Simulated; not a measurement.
The system is GaN.

```
Ga N
1.0
     0.17623    2.15390    2.11718
     2.45534    0.15893    2.13449
     2.47411    2.18998    0.14015
Ga N
1 1
Direct
  0.96153 0.00247 0.04859
  0.78847 0.74753 0.70141
```

The cell comes from a database or a generator and needn't be the stable form of this composition.

The cell isn't the ideal one: all atoms moved at random, sigma 0.15 Å a component, cell strained at random, sigma 0.06.

* Program: an electronic-structure code
* Task: relaxation of cell and atoms
* Functional: PBEsol
* Potentials or basis: built-in PAW
* Cutoff: 420 eV (not typed: the program's choice for these potentials)
* k mesh: 11 × 11 × 11
* Occupations: fermi-dirac, width 0.05 eV
* Spin: no spin polarisation

At the start: volume 10.18 Å³/atom.

Problem. Where does the relaxation end?

Solution. It ends after 10 steps and the volume is 11.38 Å³/atom (+11.7 %); space group F-43m (No. 216, to 0.05 Å).

Step by step:
```tsv
step	energy change (eV)	largest force (eV/Å)	volume (Å³)
1	0.0000	8.1436	20.37
2	-0.9077	4.3712	21.56
3	-1.3631	1.5621	22.16
4	-1.4644	0.0274	22.70
5	-1.4653	0.0041	22.57
6	-1.4652	0.0007	22.59
7	-1.4908	0.0093	22.59
8	-1.4919	0.0006	22.74
9	-1.4919	0.0001	22.75
10	-1.4925	0.0002	22.75
```

Final structure:
```
CELL_PARAMETERS angstrom
0.00013 2.24886 2.24859
2.24982 0.00010 2.24856
2.24983 2.24883 0.00008
ATOMIC_POSITIONS crystal
Ga 0.00000 0.00000 0.00000
N 0.75000 0.75000 0.75000
```

Caveat: the plane-wave basis is chosen anew once the cell has moved, so the energies of steps on either side of that aren't comparable; the pressure holds a Pulay correction of +0.5 GPa for the finite cutoff; the PAW data sets come from PBE, with cores solved anew for the run's functional, which leaves a small shift of forces and pressure.

The PBEsol cell relaxation behind this (2 atoms in its input) took 3.4 min on 2 threads of Intel Xeon at 2.5 GHz (Skylake/Cascade Lake), with a peak memory of 0.59 GiB. Launch command: `dft run input.yaml --threads 2 --pin off --max-ram 5632MiB --backend cpu --events-out ev --progress --plain --runs-dir out`. The host was shared with other jobs. The program was a development build.
